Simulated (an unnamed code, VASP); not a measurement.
One calculation of Cu2O (Cuprite), two programs

```
Cu O
1.0
     4.26000    0.00000    0.00000
     0.00000    4.26000    0.00000
     0.00000    0.00000    4.26000
Cu O
4 2
Direct
  0.75000 0.25000 0.75000
  0.75000 0.75000 0.25000
  0.25000 0.75000 0.75000
  0.25000 0.25000 0.25000
  0.50000 0.50000 0.50000
  0.00000 0.00000 0.00000
```

Alike in both runs: task relaxation of cell and atoms; functional RPBE; k mesh 6 × 6 × 6; occupations fermi-dirac, width 0.05 eV; no spin polarisation.

|  | VASP | unnamed code |
| --- | --- | --- |
| version | VASP 6.6.1 | unnamed code |
| potentials or method | VASP PAW PBE potentials, release 64 (Cu, O) | unnamed-code PAW |
| plane-wave cutoff (eV) | 600 | 420 |
| valence electrons in the cell | 56 | 88 |

|  | VASP | unnamed code | unnamed code less VASP |
| --- | --- | --- | --- |
| gap on the k mesh at the Fermi level, each at its own relaxed structure (eV) | 0.40 | 0.40 | +0.009 |
| relaxed volume (Å³/atom) | 13.85 | 13.76 | -0.092 |
| relaxed cell length with the largest relative difference (Å) | 4.364 | 4.355 | -0.0096 |
| energy change over the relaxation (meV/atom) | -23 | -19 | +3.8 |

The two sets of potentials don't hold the same shells in valence.

Caveats: the PAW data sets were made with another functional, which shifts forces and pressure a little (VASP); the plane-wave basis is chosen anew once the cell has moved, so the energies of steps on either side of that aren't comparable (unnamed code); the pressure holds a Pulay correction of +0.4 GPa for the finite cutoff (unnamed code); the PAW data sets come from PBE, with cores solved anew for the run's functional, which leaves a small shift of forces and pressure (unnamed code). Zero-point motion and thermal expansion aren't in these numbers. A k mesh can miss the band edges.

Time and hardware:

- unnamed code: 34 s of wall time on 2 threads of an Intel Xeon at 2.5 GHz (Skylake/Cascade Lake), started by `dft run input.yaml --threads 2 --pin off --max-ram 5632MiB --backend cpu --events-out ev --progress --plain --runs-dir out`.

Each time is that of a single run on a host shared with other jobs, which can slow it. The unnamed code's time covers its whole relaxation, of 7 steps. The unnamed code was a development build. These times show the scale of the cost.
